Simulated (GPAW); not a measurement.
YC2:

```xyz
3
Lattice="-1.8385 1.8385 3.0941 1.8385 -1.8385 3.0941 1.8385 1.8385 -3.0941" Properties=species:S:1:pos:R:3 pbc="T T T"
Y     0.0000    0.0000    0.0000
C     0.0000    0.0000    3.7432
C     0.0000    0.0000    2.4450
```

Base run:

| Property | Result |
| --- | --- |
| Program | GPAW 26.7.0 |
| Functional | PBEsol |
| Potentials or basis | PAW data sets generated in the run's folder for this functional |
| Cutoff | 600 eV |
| Basis | pw |
| k mesh | 8 × 8 × 8 |
| Occupations | fermi-dirac, width 0.05 eV |
| Spin | no spin polarisation |

Its results: band gap on the k mesh none (metal or under the smearing width); pressure -3.8 GPa; largest force 0.274 eV/Å.

Question: The run is repeated on the same cell with these changes: functional from PBEsol to LDA; potentials or basis from PAW data sets generated in the run's folder for this functional to the program's PAW data sets (release 1.2.1) made for this functional. What comes out?

Answer: Band gap on the k mesh none (metal or under the smearing width); pressure -7.4 GPa; largest force 0.196 eV/Å.

Caveats: the cutoff is short for stress and forces, so pressures can be off by a GPa or more.

Not every run made on this cell is shown here.

Wall time of the runs with 3 atoms in the input: LDA single point, 30 s on one thread of Arm Neoverse V2; PBEsol single point, 41 s on one thread of Arm Neoverse V1. Each time covers all that its run computed. The hosts were shared with other jobs, which can slow a run.
